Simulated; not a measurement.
# Ti3AlC2: response to biaxial strain in the a-b plane

One table from this session's results is given with a row withheld; the runs are named, their logs left out.

The COD entry's cell or inner coordinates are ideal or old and differ from later refinements, so a difference from it is no clean test against experiment.

Program: an electronic-structure code. Level of theory: DFT PBEsol, scalar-relativistic, plane waves, PAW. These are calculated values, not measurements.

3 further runs of the same task are left out: 3 set aside as unsound or not needed.

## The system as given

The structure is hexagonal, space group P6_3/mmc (No. 194). The conventional cell has a = 3.050 Å, b = 3.050 Å, c = 18.503 Å, α = 90.00°, β = 90.00°, γ = 120.00°. Ti (site symmetry -3m) is surrounded by 6 C at 2.18 Å. Ti (site symmetry 3m) is surrounded by 3 C at 2.06 Å. Al (site symmetry -6m2) is surrounded by 6 Ti at 2.88 Å and 6 Al at 3.05 Å. Around C (site symmetry 3m) lie 6 Ti at 2.06 to 2.18 Å.

Coordinates:

```cif
data_structure
_symmetry_space_group_name_H-M 'P6_3/mmc'
_symmetry_Int_Tables_number 194
_cell_length_a 3.0505
_cell_length_b 3.0505
_cell_length_c 18.5028
_cell_angle_alpha 90.000
_cell_angle_beta 90.000
_cell_angle_gamma 120.000
_cell_volume 149.11
loop_
_atom_site_label
_atom_site_type_symbol
_atom_site_symmetry_multiplicity
_atom_site_Wyckoff_symbol
_atom_site_fract_x
_atom_site_fract_y
_atom_site_fract_z
_atom_site_occupancy
Ti1 Ti 2 a 0.00000 0.00000 0.00000 1
Ti2 Ti 4 f 0.33333 0.66667 0.12687 1
Al1 Al 2 b 0.00000 0.00000 0.25000 1
C1 C 4 f 0.33333 0.66667 0.56917 1
```

This cell was relaxed beforehand with the same method: volume 12.43 Å³/atom, gap on the mesh none (metal).

The unstrained cell comes from an earlier run at this level (12 atoms, E(σ→0) -16889.2867 eV, gap none (metal)).

The first run:

input.yaml

```yaml
crystal:
  lattice:
    - [3.0199730414, 0.0, 0.0]
    - [-1.5099865207, 2.6153733726, 0.0]
    - [0.0, 0.0, 18.6137908547]
  atoms:
    - { symbol: Ti, position: [0.0, 0.0, 0.0] }
    - { symbol: Ti, position: [0.0, 0.0, 0.5] }
    - { symbol: Ti, position: [0.3333333333, 0.6666666667, 0.1268657605] }
    - { symbol: Ti, position: [0.6666666667, 0.3333333333, 0.6268657605] }
    - { symbol: Ti, position: [0.3333333333, 0.6666666667, 0.3731342395] }
    - { symbol: Ti, position: [0.6666666667, 0.3333333333, 0.8731342395] }
    - { symbol: Al, position: [0.0, 0.0, 0.25] }
    - { symbol: Al, position: [0.0, 0.0, 0.75] }
    - { symbol: C, position: [0.3333333333, 0.6666666667, 0.5691688854] }
    - { symbol: C, position: [0.6666666667, 0.3333333333, 0.0691688854] }
    - { symbol: C, position: [0.3333333333, 0.6666666667, 0.9308311146] }
    - { symbol: C, position: [0.6666666667, 0.3333333333, 0.4308311146] }
basis:
  ecutwfc: 420
kpoints:
  mp_grid: { grid: [12, 12, 2] }
hamiltonian:
  xc: pbesol
scf:
  occupations: { method: gaussian, width: 0.1 }
output:
  forces: true
  stress: true
  eigenvalues: true
relax:
  adjacent_minimum: "off"
  f_tol: 0.008
  max_steps: 40
  cell: { stress_tol: 0.015, fix: [a, b, gamma] }
```

Run with:

```
$ dft run input.yaml --threads 2 --pin off --max-ram 5120MiB --backend cpu --events-out ev --progress --plain --runs-dir out
```

Steps of the session up to this table: Strain -1.0 %; Strain +1.0 %; The cell strained by -2.0 %; The cell strained by +2.0 %.

One of the session's tables, all rows but one given; the rest of the session is left out.

It belongs to the step «Energy and stress against strain (a metal throughout)». Lengths are those of the vectors of the cell that was run; stresses in GPa:

| strain (%) | ΔE (meV/atom) | a (Å) | b (Å) | c (Å) |
| --- | --- | --- | --- | --- |
| -2.0 | 13.5 | 2.989 | 2.989 | 18.682 |
| -1.0 | 3.3 | 3.020 | 3.020 | 18.592 |
| +0.0 | 0.0 | 3.050 | 3.050 | 18.503 |
| +1.0 | ? | ? | ? | ? |
| +2.0 | 12.5 | 3.111 | 3.111 | 18.328 |

Q: Estimate the row for strain (%) = +1.0 from the others.

Worked estimate for «ΔE (meV/atom)». A straight line through the neighbours (0.0, 0.0) and (2.0, 12.5) gives 0.0 + (12.5 − 0.0) × (1.0 − 0.0) / (2.0 − 0.0) = 6.2; a parabola fitted to 3 rows on both sides gives 3.1.

As computed: ΔE (meV/atom): 3.2; a (Å): 3.081; b (Å): 3.081; c (Å): 18.415. In «ΔE (meV/atom)» the line misses by +3.0 and the parabola by -0.1.

ΔE is over the unstrained cell. Stress in GPa, positive in compression, on the Cartesian axes of the input. 

Wall time of the runs with 12 atoms in the input: PBEsol single point, 7.3 s; PBEsol cell relaxation (5 runs), 19 to 73 s each. They ran on 2 threads of various AMD EPYC, Arm Neoverse and Intel Xeon processors. Each time covers all that its run computed. The hosts were shared, so the times are rough. The program was a development build.
